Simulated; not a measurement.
Two-dimensional strain map in TlI

Computed with an electronic-structure code, DFT r2SCAN, scalar-relativistic, plane waves, PAW. Settings: plane waves to 500 eV, k-mesh 6×6×6 (Γ-centred), Gaussian smearing 0.05 eV. Spin–orbit coupling is left out, which can shift energies with elements as heavy as these. No spin polarisation. Energies are free energies at this smearing, counted from the undisturbed cell; pressure is positive in compression.

The starting cell (as given, not relaxed at this level; it stands at 0.7 GPa, and it needn't be the usual structure):

```
CELL_PARAMETERS angstrom
4.19800 0.00000 0.00000
0.00000 4.19800 0.00000
0.00000 0.00000 4.19800
ATOMIC_POSITIONS crystal
Tl 0.00000 0.00000 0.00000
I 0.50000 0.50000 0.50000
```

The cell is strained by p along both x and y and by q along z, fractional coordinates fixed. Points are written (p, q).

p was sampled at -0.080, -0.040, 0.000, 0.040, 0.080 and q at -0.080, -0.040, 0.000, 0.040, 0.080.

Where on the computed points is the energy highest, and how high?

At (-0.080, -0.080): 255.2 meV/atom.

Away from (0, 0), which computed point is lowest?

(0.000, 0.040): 0.3 meV/atom.

The map, in meV/atom:

| p \ q | -0.080 | -0.040 | 0.000 | 0.040 | 0.080 |
| --- | --- | --- | --- | --- | --- |
| -0.080 | 255.2 | 179.4 | 129.4 | 100.8 | 90.3 |
| -0.040 | 117.1 | 65.6 | 36.4 | 25.0 | 28.3 |
| 0.000 | 50.0 | 15.1 | 0.0 | 0.3 | 13.1 |
| 0.040 | 35.3 | 10.9 | 4.9 | 12.7 | 31.3 |
| 0.080 | 58.6 | 40.5 | 39.8 | 51.7 | 73.3 |

Timing: 25 of the runs behind this (r2SCAN single point; inputs of 2 atoms) took 4.2 to 13 s of wall time each (median 8 s), on one thread of Arm Neoverse V1. Launch command: `dft run input.yaml --threads 1 --pin off --max-ram 2560MiB --backend cpu --events-out ev --progress --plain --runs-dir out`. The hosts were shared, so the times are rough. The program was a development build.
